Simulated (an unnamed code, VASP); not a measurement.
## Al35PtN35 (V_N-Pt_Al) in two plane-wave programs

One calculation is typed for both programs; each brings its own data sets. How far apart do they land? The cell is taken from a series of runs on this material, whose earlier steps may have relaxed, scaled, displaced or heated it; both programs get it as it stands.

Method: plane waves, with VASP 6.6.1 beside it; r2SCAN, in the unnamed code.

## 1. Set-up

The cell holds 71 atoms: 35 Al, 35 N and 1 Pt. Cell: a = 9.320 Å, b = 9.320 Å, c = 9.956 Å, α = 90.0°, β = 90.0°, γ = 120.0°. It derives from AlN (AlN (P6_3mc)). Nearest the centre at fractional (0.667, 0.500, 0.470): Pt71 at 0.18 Å, Al18 at 2.32 Å, Al14 at 2.33 Å, N66 at 2.41 Å, Al17 at 2.41 Å, N63 at 2.51 Å, N67 at 2.53 Å, Al19 at 2.92 Å.

As a file:

```xyz
71
Lattice="9.3196 0.0000 0.0000 -4.6598 8.0710 0.0000 0.0000 0.0000 9.9565" Properties=species:S:1:pos:R:3 pbc="T T T"
Al    1.5708    0.9078    2.5161
Al    0.0338    1.8142    4.9775
Al    1.5390    0.8805    7.4730
Al   -0.0034    1.7950    0.0138
Al    0.0151    3.6012    2.5136
Al   -1.5491    4.4894    4.9751
Al   -0.0217    3.5876    7.4740
Al   -1.5618    4.4846    9.9553
Al   -1.5499    6.2835    2.4964
Al   -3.1084    7.1844    4.9693
Al   -1.5660    6.2745    7.4648
Al   -3.1144    7.1719    9.9546
Al    4.6757    0.9018    2.5002
Al    3.2077    1.8369    5.0209
Al    4.6583    0.8912    7.4807
Al    3.1011    1.7908    9.9505
Al    3.1382    3.6110    2.4234
Al    1.6426    4.5532    5.0215
Al    3.0737    3.5705    7.4494
Al    1.5443    4.4876    9.9497
Al    1.5623    6.2949    2.4992
Al   -0.0032    7.1744    4.9864
Al    1.5444    6.2857    7.4803
Al   -0.0052    7.1755    0.0073
Al    7.7738    0.9050    2.5089
Al    6.2210    1.8133    4.9713
Al    7.7620    0.8977    7.4589
Al    6.2144    1.8006    9.9534
Al    6.2316    3.5935    2.5201
Al    6.1900    3.5821    7.4126
Al    4.6583    4.4878    9.9068
Al    4.6687    6.3012    2.5213
Al    3.1257    7.1804    4.9683
Al    4.6410    6.2628    7.4076
Al    3.1091    7.1784    9.9513
N     1.6242    0.9525    4.4104
N     0.0151    1.8027    1.9129
N     1.5411    0.8960    9.3742
N     0.0002    1.7945    6.8825
N     0.0763    3.6240    4.4074
N    -1.5332    4.4916    1.8917
N    -0.0119    3.5862    9.3748
N    -1.5605    4.4840    6.8785
N    -1.5473    6.2869    4.3889
N    -3.0902    7.1899    1.8902
N    -1.5593    6.2804    9.3645
N    -3.1118    7.1677    6.8761
N     4.6915    0.8632    4.3842
N     3.1200    1.8046    1.9000
N     4.6573    0.8974    9.3758
N     3.0947    1.7573    6.9253
N     1.5669    4.4930    1.8984
N     3.0864    3.5823    9.3773
N     1.5170    4.4950    6.9253
N     1.5386    6.3268    4.3846
N     0.0045    7.1782    1.8953
N     1.5460    6.2857    9.3751
N    -0.0081    7.1712    6.8886
N     7.7880    0.9194    4.3982
N     6.2223    1.7977    1.8866
N     7.7651    0.9035    9.3621
N     6.2078    1.7787    6.8785
N     6.3200    3.5437    4.3620
N     4.6989    4.5104    1.8609
N     6.2101    3.5891    9.3399
N     4.6098    4.4524    6.9422
N     4.6660    6.4205    4.3515
N     3.1108    7.1843    1.8833
N     4.6537    6.2835    9.3372
N     3.0899    7.1791    6.8778
Pt    4.0464    4.1108    4.7128
```

## 2. VASP: single point, r2SCAN

A single point takes one fixed geometry, so differences don't come from the geometry; what else differs is listed under the comparison.

Lines of VASP's logs that name or quote its potential files are left out.

Input file INCAR:

```
SYSTEM = Al35PtN35
PREC = Accurate
ENCUT = 580
EDIFF = 1E-06
NELM = 120
ISMEAR = -1
SIGMA = 0.01
LREAL = Auto
ALGO = Normal
METAGGA = R2SCAN
LASPH = .TRUE.
NBANDS = 200
LORBIT = 11
LWAVE = .FALSE.
LCHARG = .FALSE.
ISIF = 2
ISYM = 0
GGA_COMPAT = .FALSE.
LMIXTAU = .TRUE.
KPAR = 4
```

Input file POSCAR:

```
Al35PtN35
1.0
    9.3195655359      0.0000000860      0.0000000000
   -4.6597828424      8.0709804634      0.0000000000
    0.0000000000      0.0000000000      9.9564777190
Al N Pt
35 35 1
Direct
    0.2247827590      0.1124772570      0.2527058714
    0.1160190754      0.2247846812      0.4999235419
    0.2196806778      0.1090957247      0.7505662493
    0.1108330639      0.2224007907      0.0013852696
    0.2247130191      0.4461927258      0.2524613411
    0.1118979638      0.5562434455      0.4996843032
    0.2199261287      0.4445048658      0.7506649939
    0.1102418823      0.5556506857      0.9998795569
    0.2229554998      0.7785255809      0.2507286675
    0.1115454572      0.8901519839      0.4990988473
    0.2206734258      0.7774180133      0.7497464360
    0.1101267281      0.8886056738      0.9998134598
    0.5575708709      0.1117361714      0.2511117271
    0.4579831077      0.2275931623      0.5042830915
    0.5550519830      0.1104205631      0.7513406324
    0.4436878915      0.2218760609      0.9994013251
    0.5604374095      0.4474100785      0.2434012262
    0.4583203700      0.5641435585      0.5043440082
    0.5510022707      0.4423907009      0.7481952598
    0.4437113930      0.5560223458      0.9993188609
    0.5576078815      0.7799368209      0.2510174481
    0.4441177815      0.8889185640      0.5008186806
    0.5551199019      0.7788014312      0.7513004042
    0.4439697703      0.8890519072      0.0007303536
    0.8902042762      0.1121346637      0.2519890296
    0.7798500779      0.2246693495      0.4993056258
    0.8884855438      0.1112249535      0.7491465590
    0.7783563992      0.2230915313      0.9996936504
    0.8912704721      0.4452318732      0.2531136910
    0.8861068124      0.4438262125      0.7444975109
    0.7778629668      0.5560395709      0.9950154739
    0.8913206099      0.7807184100      0.2532297222
    0.7802200114      0.8896526209      0.4990059416
    0.8859656891      0.7759691684      0.7439986702
    0.7783070633      0.8894035535      0.9994799760
    0.2332817029      0.1180169393      0.4429630310
    0.1132949974      0.2233528555      0.1921236565
    0.2208758062      0.1110189191      0.9415204245
    0.1111912315      0.2223398287      0.6912604824
    0.2326990946      0.4490162616      0.4426634279
    0.1137405580      0.5565074201      0.1899995733
    0.2208824813      0.4443286601      0.9415800010
    0.1103358366      0.5555666769      0.6908549781
    0.2234477137      0.7789573886      0.4408105788
    0.1138351573      0.8908357202      0.1898498915
    0.2217550750      0.7781489921      0.9405401896
    0.1101414258      0.8880821019      0.6906173330
    0.5568795026      0.1069505508      0.4403351376
    0.4465750884      0.2235967564      0.1908323113
    0.5553299450      0.1111827133      0.9416801730
    0.4409220445      0.2177245217      0.6955577381
    0.4464788064      0.5566903664      0.1906653843
    0.5531052917      0.4438517154      0.9418299097
    0.4412424034      0.5569369547      0.6955583661
    0.5570452890      0.7838975850      0.4403735269
    0.4451738163      0.8893898036      0.1903598020
    0.5552933121      0.7788043901      0.9416054511
    0.4433832015      0.8885133419      0.6918715643
    0.8926251711      0.1139177482      0.4417395505
    0.7790306165      0.2227336040      0.1894815978
    0.8891727931      0.1119476667      0.9402997325
    0.7762912448      0.2203845128      0.6908560141
    0.8976798033      0.4390645068      0.4381079898
    0.7836168789      0.5588441724      0.1869079831
    0.8886947252      0.4446974479      0.9380689769
    0.7704627487      0.5516555247      0.6972532033
    0.8984232542      0.7955030883      0.4370513874
    0.7788610121      0.8901341746      0.1891552760
    0.8886127296      0.7785242177      0.9378057918
    0.7762928889      0.8894936834      0.6907824501
    0.6888549264      0.5093325583      0.4733440088
```

Input file KPOINTS:

```
Points of the shifted mesh
8
Reciprocal
 0.2500000000  0.2500000000  0.2500000000 1
 0.2500000000  0.2500000000  0.7500000000 1
 0.2500000000  0.7500000000  0.2500000000 1
 0.2500000000  0.7500000000  0.7500000000 1
 0.7500000000  0.2500000000  0.2500000000 1
 0.7500000000  0.2500000000  0.7500000000 1
 0.7500000000  0.7500000000  0.2500000000 1
 0.7500000000  0.7500000000  0.7500000000 1
```

Potentials, in the order of the species: Al, N and Pt (PBE family, release 64).

Started as:

```bash
mpirun -np 8 vasp_std
```

Numbers of over 12 decimals in the logs are rounded to 6 here.

The program printed:

```text
[banner, memory and clock lines left out]
running    8 mpi-ranks, on    1 nodes
[...]
|                                                                             |
|           W    W    AA    RRRRR   N    N  II  N    N   GGGG   !!!           |
|           W    W   A  A   R    R  NN   N  II  NN   N  G    G  !!!           |
|           W    W  A    A  R    R  N N  N  II  N N  N  G       !!!           |
|           W WW W  AAAAAA  RRRRR   N  N N  II  N  N N  G  GGG   !            |
|           WW  WW  A    A  R   R   N   NN  II  N   NN  G    G                |
|           W    W  A    A  R    R  N    N  II  N    N   GGGG   !!!           |
|                                                                             |
|     For optimal performance we recommend to set                             |
|       NCORE = 2 up to number-of-cores-per-socket                            |
|     NCORE specifies how many cores store one orbital (NPAR=cpu/NCORE).      |
|     This setting can greatly improve the performance of VASP for DFT.       |
[...]
|               ----> ADVICE to this user running VASP <----                  |
|                                                                             |
|     You enforced a specific xc type in the INCAR file but a different       |
|     [... a line on the potential file left out ...]
|     I HOPE YOU KNOW WHAT YOU ARE DOING!                                     |
|                                                                             |

 LDA part: xc-table for (None), standard interpolation
 POSCAR, INCAR and KPOINTS ok, starting setup
[...]
entering main loop
       N       E                     dE             d eps       ncg     rms          rms(c)
DAV:   1     0.113959479733E+04    0.11396E+04   -0.14924E+05  3200   0.149E+03
DAV:   2    -0.723537903901E+03   -0.18631E+04   -0.17689E+04  3936   0.298E+02
DAV:   3    -0.874807271814E+03   -0.15127E+03   -0.14994E+03  3896   0.917E+01
DAV:   4    -0.877269342803E+03   -0.24621E+01   -0.24533E+01  3840   0.121E+01
[...]
DAV:  22    -0.718379931724E+03   -0.38015E-05   -0.11757E-05  3656   0.888E-03    0.118E-02
DAV:  23    -0.718379930210E+03    0.15143E-05   -0.12783E-05  2784   0.515E-03    0.475E-03
DAV:  24    -0.718379930678E+03   -0.46864E-06   -0.43842E-06  2064   0.352E-03
   1 F= -.71837993E+03 E0= -.71837842E+03  d E =-.302397E-02
```

Parts of OUTCAR (step 2):

```text
 POSITION                                       TOTAL-FORCE (eV/Angst)
 -----------------------------------------------------------------------------------
      1.57076      0.90780      2.51606        -0.055147      0.028995     -0.160977
      0.03380      1.81423      4.97748         0.050103      0.109833      0.125106
      1.53897      0.88051      7.47300        -0.092691      0.016105      0.078439
     -0.00342      1.79499      0.01379        -0.030962      0.017120     -0.045287
      0.01507      3.60121      2.51363         0.035415     -0.093477     -0.113983
     -1.54913      4.48943      4.97510         0.460900      0.321859      0.213084
     -0.02168      3.58759      7.47398         0.000176     -0.113651      0.058979
     -1.56181      4.48465      9.95528         0.153302      0.115046     -0.095804
     -1.54991      6.28346      2.49637         0.141263      0.042301     -0.126436
     -3.10836      7.18440      4.96927         0.572414      0.159745      0.283633
     -1.56602      6.27453      7.46483         0.126188      0.025671      0.053599
     -3.11438      7.17192      9.95462         0.160800      0.122920     -0.091696
      4.67565      0.90182      2.50019         0.033572     -0.182583     -0.227638
      3.20767      1.83690      5.02088        -0.297236     -0.746694      0.219339
[...]
-----------------------------------------------------------------------------------
    total drift:                               -0.010211      0.016454     -0.098020

  FREE ENERGIE OF THE ION-ELECTRON SYSTEM (eV)
  ---------------------------------------------------
  free  energy   TOTEN  =      -718.3799306783 eV

  energy  without entropy=     -718.3769067039  energy(sigma->0) =     -718.37841869
```

The gap is read on the k-mesh alone, so it is an upper bound where the band edges lie off the mesh. The PAW data sets were made with PBE, which is usual practice but a small mismatch for other functionals.

(Continued in part 2 of 2.)

[Lines on the potential files, build, host, timing and source positions are cut from VASP's logs without a mark.]

[Logs are printed without paths, hosts, clocks, repeated set-up lines and the standing remarks that a program may print on its own settings, such as how far it seeks lower states.]

[Hosts, paths, dates, database ids (printed as entryN), source tags and the programs' standing remarks are cut or masked in the printed files.]

[VASP runs that did not converge can be left out without a line of their own.]
